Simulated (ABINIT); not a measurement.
Crystal: TiH.

```
CELL_PARAMETERS angstrom
2.94749 0.00000 0.00000
0.00000 2.94749 0.00000
0.00000 0.00000 4.56814
ATOMIC_POSITIONS crystal
Ti 0.00000 0.50000 0.00000
Ti 0.50000 0.00000 0.50000
H 0.00000 0.00000 0.75000
H 0.00000 0.00000 0.25000
```

The cell comes from a database or a generator and needn't be the stable form of this composition.

```yaml
Program: ABINIT 10.8.3 (patched build)
Task: relaxation of cell and atoms
Functional: RPBE
Potentials_or_basis: SG15 NC PBE v1.2
Cutoff: 816 eV
k_mesh: 7 × 7 × 4
Occupations: fermi-dirac, width 0.05 eV
Spin: no spin polarisation
```

At the start: pressure 4.3 GPa; volume 9.92 Å³/atom.

Q: How do energy, volume and symmetry change on relaxing?

A: Over 9 steps the energy falls by 4.5 meV/atom and the volume is 10.25 Å³/atom (+3.4 %); space group P4_2/mmc (No. 131, to 0.05 Å).

The path:
```
step  energy change (eV)  largest force (eV/Å)  pressure (GPa)  volume (Å³)
   1              0.0000                0.0000            4.28        39.69
   2             -0.0113                0.0000            2.54        40.21
   3             -0.0178                0.0000            0.06        41.01
   4             -0.0179                0.0000           -0.02        41.03
   5             -0.0179                0.0000           -0.09        41.06
   6             -0.0179                0.0000           -0.10        41.06
   7             -0.0180                0.0000           -0.05        41.03
   8             -0.0180                0.0000           -0.01        41.02
   9             -0.0180                0.0000            0.00        41.02
```

Final structure:
```
CELL_PARAMETERS angstrom
2.97292 0.00000 0.00000
0.00000 2.97292 0.00000
0.00000 0.00000 4.64093
ATOMIC_POSITIONS crystal
Ti 0.00000 0.50000 0.00000
Ti 0.50000 0.00000 0.50000
H 0.00000 0.00000 0.75000
H 0.00000 0.00000 0.25000
```

Caveat: the potentials were made for another functional, which shifts forces and pressure.

Run time: the RPBE cell relaxation behind this (4 atoms in its input) took 6.2 min (wall time) on one thread of Arm Neoverse V1. Command: `abinit run.abi > log 2>&1`. The host was shared, so the time is rough.
